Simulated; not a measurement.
SiP2O7: a ladder of calculations

Cell of run 1: a structure deposited in the COD whose atoms were relaxed with PBE, the cell held.

Space group P6_3/m (No. 176); a = 4.7158, c = 11.9170 Å, γ = 120.00°.

```csv
site,Wyckoff,site symmetry,x,y,z
Si,2b,-3..,0.0000,0.0000,0.0000
P,4f,3..,0.6667,0.3333,0.3808
O7,12i,1,0.9450,0.2735,0.0868
O13,2d,-6..,0.6667,0.3333,0.2500
```

One atom of each set is listed.

All runs are DFT with the program (plane waves and PAW, scalar-relativistic unless spin–orbit coupling is named, Γ-centred meshes, Fermi–Dirac smearing where given) in this cell.

Run 1: PBE, atoms relaxed; 420 eV, 6×6×2 k-points, smearing 0.02 eV.
Run 2: r2SCAN, at the relaxed atoms; 500 eV, 6×6×2 k-points, smearing 0.02 eV.
Run 3: LDA, at the relaxed atoms; 420 eV, 6×6×2 k-points, smearing 0.02 eV.
Run 4: PBEsol, at the relaxed atoms; 420 eV, 6×6×2 k-points, smearing 0.02 eV.

| run | Si V_zz (η) | P V_zz (η) | O7 V_zz (η) | O13 V_zz (η) |
| --- | --- | --- | --- | --- |
| 1 | 0.23 (0.00) | 4.11 (0.00) | 12.11 (0.30) | 15.91 (0.00) |
| 2 | 0.23 (0.00) | 4.30 (0.00) | 12.27 (0.31) | 16.16 (0.00) |
| 3 | ? | ? | ? | ? |
| 4 | 0.22 (0.00) | 4.09 (0.00) | 11.87 (0.30) | 15.67 (0.00) |

V_zz in 10²¹ V/m².

Question: Estimate the row of run 3.

Answer: Si: 0.21 (0.00); P: 4.08 (0.00); O7: 11.79 (0.30); O13: 15.56 (0.00). It lies nearest to run 4, from whose tensors on these sites it differs by 0.11 at most (largest principal value of the difference, on O13).

The database positions were far from equilibrium, so the relaxed structure may not be the compound's real one. In runs 2, 3 the atoms aren't at the calculated equilibrium (largest force 0.46, 0.45 eV/Å). The cell isn't the equilibrium one in run 1 (calculated pressure 5 GPa, with larger principal stresses), and the entry's cell may itself be off.

Cost: 4 timed runs behind this (inputs of 20 atoms) took 11 to 50 s of wall time each, on 4 threads of Intel Xeon Platinum 8259CL (Skylake/Cascade Lake). Launch command: `dft run input.yaml --threads 4 --pin off --max-ram 8192MiB --backend cpu --events-out ev --progress --plain --runs-dir out`. The hosts were shared with other jobs. The program was a development build.
